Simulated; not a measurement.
## What DFT gives for BiB3O6

```
B Bi O
1.0
     3.60646    2.53050    0.00000
     3.60646   -2.53050    0.00000
     1.77618    0.00000   -6.35301
B Bi O
3 1 6
Cartesian
  4.4946 1.0577 -3.1765
  2.3612 0.2834 -1.9440
  6.6279 0.2834 -4.4090
  0.0000 0.0000 0.0000
  3.3544 0.2075 -2.8652
  5.6347 0.2075 -3.4878
  2.3264 1.0426 -0.7878
  6.6627 1.0426 -5.5652
  4.1578 1.9485 -4.3455
  4.8313 1.9485 -2.0076
```

Single point with r2SCAN, no spin polarisation. Cutoff 500 eV, PAW datasets, 6×6×4 Γ-centred k mesh, gaussian filling (width 0.057 eV).

- Charges: Bader charges in e: Bi +2.06, B +2.41 to +2.45, O -1.63 to -1.47. In the mean B gives up most and O takes most.
- Electronic structure: The gap is 4.39 eV, indirect (the least direct gap found is 4.83 eV).
- Forces: The largest is on O9 (and as large on other atoms): 0.84 eV/Å, components (-0.71, 0.41, 0.21). It makes 18° with the line to a nearest neighbour, B3 at 1.43 Å, pointing towards it.
- Stress: The pressure is -5.4 GPa (compression positive), so with the atoms held at these fractions the cell would first shrink; the forces are large, so a full relaxation may end otherwise. The principal stresses -8.7, -3.8, -3.8 GPa differ, so its shape would change too.

Origin: a database entry at a rescaled volume. Caveats: no spin-orbit coupling, which can shift this gap by tenths of an eV.

The run behind this (10 atoms in its input) took 4.5 min on one thread (processor not recorded). The program was a development build.
